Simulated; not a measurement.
ThSi2:

```
CELL_PARAMETERS angstrom
-2.06300 2.06300 7.17300
2.06300 -2.06300 7.17300
2.06300 2.06300 -7.17300
ATOMIC_POSITIONS crystal
Th 0.75000 0.25000 0.50000
Th 0.00000 0.00000 0.00000
Si 0.58350 0.58350 0.00000
Si 0.33350 0.83350 0.50000
Si 0.16650 0.66650 0.50000
Si 0.41650 0.41650 0.00000
```

Base run:

- Program: an electronic-structure code
- Functional: LDA
- Potentials or basis: built-in PAW
- Cutoff: 420 eV
- Density cutoff: 1680 eV
- k mesh: 7 × 7 × 7
- Occupations: fermi-dirac, width 0.05 eV
- Spin: no spin polarisation
- Hubbard terms: Th f U = 8 eV

Its results: band gap on the k mesh none (metal or under the smearing width); pressure 1.4 GPa; largest force 0.028 eV/Å.

The run is repeated on the same cell with these changes: hubbard terms from Th f U = 8 eV to Th f U = 3 eV. What comes out?

Band gap on the k mesh none (metal or under the smearing width); pressure -1.9 GPa; largest force 0.019 eV/Å.

Caveats: the magnetic or orbital state may not be the lowest; spin-orbit coupling is left out, which moves the levels of the heavy elements; U without spin polarisation on a metal has little footing; the PAW data sets come from PBE, with cores solved anew for the run's functional, which leaves a small shift of forces and pressure; the U is typed as a test and isn't derived for this compound.

Not every run made on this cell is shown here.

Time and hardware: of two timed runs behind this (LDA+U single point; inputs of 6 atoms), the shorter took 6 s of wall time and the longer 6.2 s, on 2 threads of Arm Neoverse V2. Launch command: `dft run input.yaml --threads 2 --pin off --max-ram 5632MiB --backend cpu --events-out ev --progress --plain --runs-dir out`. The hosts were shared with other jobs. The program was a development build.
